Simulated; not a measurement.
input.yaml

```yaml
crystal:
  lattice:
    - [4.33164032, 0.0, 0.0]
    - [0.0, 4.33164032, 0.0]
    - [0.0, 0.0, 4.33164032]
  atoms:
    - { symbol: In, position: [0.0, 0.0, 0.0] }
    - { symbol: Ag, position: [0.0, 0.5, 0.5] }
    - { symbol: Ag, position: [0.5, 0.0, 0.5] }
    - { symbol: Ag, position: [0.5, 0.5, 0.0] }
basis:
  ecutwfc: 420
kpoints:
  mp_grid: { grid: [10, 10, 10] }
hamiltonian:
  xc: pbe
scf:
  occupations: { method: gaussian, width: 0.1 }
output:
  forces: true
  stress: true
  eigenvalues: true
```

It can be run as
```bash
dft run input.yaml --threads 1 --pin off --backend cpu --events-out ev --progress --plain --runs-dir out  # memory cap (--max-ram) not shown
```

Computed with an electronic-structure code, DFT PBE, scalar-relativistic, plane waves, PAW.

Part of what the program printed, abridged (final results; tables in files aren't shown):

```
SCF 1 converged in 6 iterations: F = -28369.588058 eV  dr2 = 7.68e-9
SCF converged after 6 iterations
Free energy (F): -28369.588058 eV
Harris-Foulkes:  -28369.588058 eV  (|F-HF|=3.90e-9)
Internal energy: -28369.581641 eV  (E = F + TS)
E sigma→0 (E₀):  -28369.584850 eV
Entropy (-TS):   -0.006416 eV (-1.604 meV/atom)
Fermi energy:    14.123478 eV
--- Per-component energies (eV) ---
  E_band       = -866.482149
  E_kinetic    = 1820.439649
  E_local      = -8508.706259  (includes V_loc(G=0)·N_el)
  E_nonlocal   = 607.261529
  E_hartree    = 3776.821015
  E_xc         = -767.969444
  E_vxc        = -801.320110  (∫ρ·V_xc dr)
  E_paw        = -15860.864041  (= ΣΔE_a)
  E_vpaw       = -1537.803085  (= ΣTr[D̂ρ^β])
  E_aug_tail   = 0.000941  (compensation charges beyond the density's cutoff)
  E_ewald      = -9436.565031
  E_smearing   = -0.006416  (= −TS)
--- Forces (eV/Å), atoms counted from 1 ---
  atom   1  In     0.00000000     0.00000000     0.00000000
  atom   2  Ag     0.00000000     0.00000000     0.00000000
  atom   3  Ag     0.00000000     0.00000000     0.00000000
  atom   4  Ag     0.00000000     0.00000000     0.00000000
--- Stress (GPa, compression-positive) ---
       -4.433852       0.000000       0.000000
        0.000000      -4.433852       0.000000
        0.000000       0.000000      -4.433852
  P = ⅓ Tr σ = -4.4339 GPa (-44.339 kbar)
--- Band table (eV; the first three rows and the last of 56) ---
  k-point 0: bands = ["-77.9625", "-77.9555", "-77.9555", "-41.4670", "-41.4670", "-41.4670", "-41.4493", "-41.4493", "-41.4493", "-41.3881", "-41.3881", "-41.3881", "-0.5064", "-0.5064", "-0.4849", "-0.4849", "-0.4849", "5.6585", "8.1584", "8.6534", "8.6534", "8.6534", "8.8280", "8.8280", "9.8838", "9.8838", "9.8838", "10.3777", "10.3777", "10.6481", "10.8790", "10.8790", "10.8790", "14.1197", "14.1197", "14.1197", "16.2999", "18.2072", "18.2072", "21.7259", "21.7259", "21.7259"]
  k-point 1: bands = ["-77.9624", "-77.9557", "-77.9555", "-41.4664", "-41.4664", "-41.4662", "-41.4494", "-41.4494", "-41.4493", "-41.3891", "-41.3886", "-41.3886", "-0.5051", "-0.5017", "-0.4846", "-0.4842", "-0.4842", "5.7436", "8.2009", "8.6645", "8.6780", "8.6780", "8.8170", "8.8689", "9.8524", "9.8524", "9.8689", "10.3389", "10.3767", "10.6165", "10.7835", "10.7835", "10.8791", "13.4204", "14.3170", "14.3170", "16.6206", "18.2407", "18.7347", "21.4797", "21.5815", "21.5815"]
  k-point 2: bands = ["-77.9619", "-77.9561", "-77.9555", "-41.4648", "-41.4648", "-41.4638", "-41.4500", "-41.4500", "-41.4494", "-41.3916", "-41.3897", "-41.3897", "-0.5019", "-0.4896", "-0.4837", "-0.4823", "-0.4823", "5.9942", "8.3208", "8.6947", "8.7482", "8.7482", "8.7741", "8.9855", "9.7723", "9.7723", "9.8284", "10.2293", "10.3700", "10.5282", "10.5541", "10.5541", "10.8793", "12.2344", "14.8457", "14.8457", "16.8328", "18.3462", "20.0565", "20.9121", "20.9121", "21.0798"]
  k-point 55: bands = ["-77.9579", "-77.9579", "-77.9579", "-41.4757", "-41.4757", "-41.4757", "-41.4441", "-41.4303", "-41.4303", "-41.4303", "-41.3767", "-41.3767", "-0.5070", "-0.5070", "-0.5070", "-0.4370", "-0.4370", "7.1349", "8.6419", "8.6419", "8.6419", "9.3197", "9.3197", "9.3197", "9.9827", "9.9827", "9.9827", "10.0673", "10.0673", "10.7053", "10.7053", "10.7053", "12.2510", "12.2510", "12.2510", "13.1955", "13.6812", "15.6303", "15.6303", "15.6303", "26.8272", "26.8272"]
```

The run converged.

The PBE single point behind this (4 atoms in its input) needed 9.6 s on one thread (processor not recorded). The program was a development build.
